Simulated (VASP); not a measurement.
Crystal: NbIr3.

```xyz
4
Lattice="3.8886 0.0000 0.0000 0.0000 3.8886 0.0000 0.0000 0.0000 3.8886" Properties=species:S:1:pos:R:3 pbc="T T T"
Nb    0.0000    0.0000    0.0000
Ir    0.0000    1.9443    1.9443
Ir    1.9443    0.0000    1.9443
Ir    1.9443    1.9443    0.0000
```

```yaml
Program: VASP 6.6.1
Task: relaxation of cell and atoms
Functional: PBE
Potentials_or_basis: VASP PAW PBE potentials, release 64 (Nb_sv, Ir)
Cutoff: 600 eV
k_mesh: 9 × 9 × 9
Occupations: fermi-dirac, width 0.1 eV
Spin: no spin polarisation
```

At the start: pressure 8.6 GPa; volume 14.70 Å³/atom.

Task: Where does the relaxation end?

Result: Over 4 steps the energy falls by 10.0 meV/atom and the volume is 15.08 Å³/atom (+2.6 %); space group Pm-3m (No. 221, to 0.05 Å).

The path:
```csv
step,energy change (eV),largest force (eV/Å),pressure (GPa),volume (Å³)
1,0.0000,0.0000,8.62,58.80
2,0.3708,0.0000,-22.11,65.79
3,-0.0400,0.0000,-0.31,60.39
4,-0.0400,0.0000,-0.01,60.33
```

Final structure:
```
CELL_PARAMETERS angstrom
3.92211 0.00000 0.00000
0.00000 3.92211 0.00000
0.00000 0.00000 3.92211
ATOMIC_POSITIONS crystal
Nb 0.00000 0.00000 0.00000
Ir 0.00000 0.50000 0.50000
Ir 0.50000 0.00000 0.50000
Ir 0.50000 0.50000 0.00000
```

The PBE cell relaxation behind this (4 atoms in its input) needed 2.4 min of wall time on one MPI rank of AMD EPYC 7R13 (Zen 3). Launch command: `mpirun -np 1 vasp_std > vasp.out`. The host was shared, so the time is rough.
